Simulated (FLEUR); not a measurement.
BaF2 under changes of volume

One of the cells (17.812 Å³/atom); the others are scaled copies at fixed shape and fractional positions:

```
CELL_PARAMETERS angstrom
4.45539 0.00000 0.00000
-2.22770 3.85848 0.00000
0.00000 0.00000 6.21667
ATOMIC_POSITIONS crystal
Ba 0.66667 0.33333 0.75000
Ba 0.33333 0.66667 0.25000
F 0.33333 0.66667 0.75000
F 0.66667 0.33333 0.25000
F 0.00000 0.00000 0.00000
F 0.00000 0.00000 0.50000
```

The cell comes from a database or a generator and needn't be the stable form of this composition.

* Program: FLEUR MaX-R8.1 (later development tree)
* Functional: PBEsol
* Potentials or basis: all-electron
* Basis: FLAPW
* Kmax: 4.1 1/bohr
* k mesh: 7 × 7 × 5
* Occupations: fermi-dirac, width 0.05 eV
* Spin: no spin polarisation

```csv
volume (Å³/atom),energy over the lowest point (meV/atom),gap on the mesh (eV)
16.743,0.00,6.15
17.099,3.54,6.03
17.456,9.94,5.91
17.812,18.72,5.79
18.168,?,?
18.524,42.71,5.57
18.881,57.31,5.46
```

Q: What does the run at 18.168 Å³/atom give?

A: Energy over the lowest point 29.71 meV/atom; gap on the mesh 5.68 eV.

Worked out: A Birch-Murnaghan fit of order 3 (a polynomial in V^(-2/3)) to the other rows has its minimum at 16.53 Å³/atom, just outside them, with B0 = V·E''(V) = 72 GPa and B' = 5.0 at fixed shape and positions, which overstates the stiffness. It gives 29.77 meV/atom at 18.168 Å³/atom, against the run's 29.71. A straight line through the other rows of the gap, of slope -5.74 eV per unit of ln V (its deformation potential), gives 5.68 eV, against the run's 5.68.

Energies are extrapolated to zero smearing.

Caveats: spin-orbit coupling is left out, which moves the levels of the heavy elements; an odd mesh through Γ misses points on the zone boundary, where band edges often lie.

Timing: 7 timed runs behind this (PBEsol equation of state; inputs of 6 atoms) took 45 to 50 s of wall time each (median 48 s), on 4 MPI ranks of Intel Xeon Platinum 8488C (Sapphire Rapids). Launch command: `inpgen -f crystal.txt -profile fastHighL; mpirun -n 4 fleur_MPI -pe_per_kpt 1`. The hosts were shared with other jobs, which can slow a run.
